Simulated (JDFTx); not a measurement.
# RuN under changes of volume

One of the cells (11.886 Å³/atom); the others are scaled copies at fixed shape and fractional positions:

```xyz
2
Lattice="0.0000 2.2821 2.2821 2.2821 0.0000 2.2821 2.2821 2.2821 0.0000" Properties=species:S:1:pos:R:3 pbc="T T T"
Ru    0.0000    0.0000    0.0000
N     1.1411    1.1411    1.1411
```

The cell comes from a database or a generator and needn't be the stable form of this composition.

```yaml
Program: JDFTx 1.7.0 (patched build)
Functional: PBE
Potentials_or_basis: PseudoDojo-SR-PBE-0.5-standard
Cutoff: 1143 eV
Density_cutoff: 9143 eV
k_mesh: 10 × 10 × 10
Occupations: fermi-dirac, width 0.05 eV
Spin: no spin polarisation
```

```csv
volume (Å³/atom),energy over the lowest point (meV/atom),pressure (GPa)
11.173,?,?
11.410,9.70,9.1
11.648,0.67,3.1
11.886,0.00,-2.2
12.123,6.82,-7.0
12.361,20.30,-11.2
12.599,39.75,-15.0
```

Question: What does the run at 11.173 Å³/atom give?

Answer: Energy over the lowest point 28.12 meV/atom; pressure 15.8 GPa.

Worked out: A Birch-Murnaghan fit of order 3 (a polynomial in V^(-2/3)) to the other rows has its minimum at 11.79 Å³/atom with B0 = V·E''(V) = 262 GPa and B' = 4.7. It gives 28.06 meV/atom at 11.173 Å³/atom, against the run's 28.12, and -dE/dV = 15.8 GPa, against 15.8.

Energies are extrapolated to zero smearing.

Timing: 7 timed runs behind this (PBE equation of state; inputs of 2 atoms) took 68 to 94 s of wall time each (median 72 s), on one thread of Arm Neoverse V1. Launch command: `jdftx -c 1 -i RuN.in -o RuN.out`. The hosts were shared with other jobs.
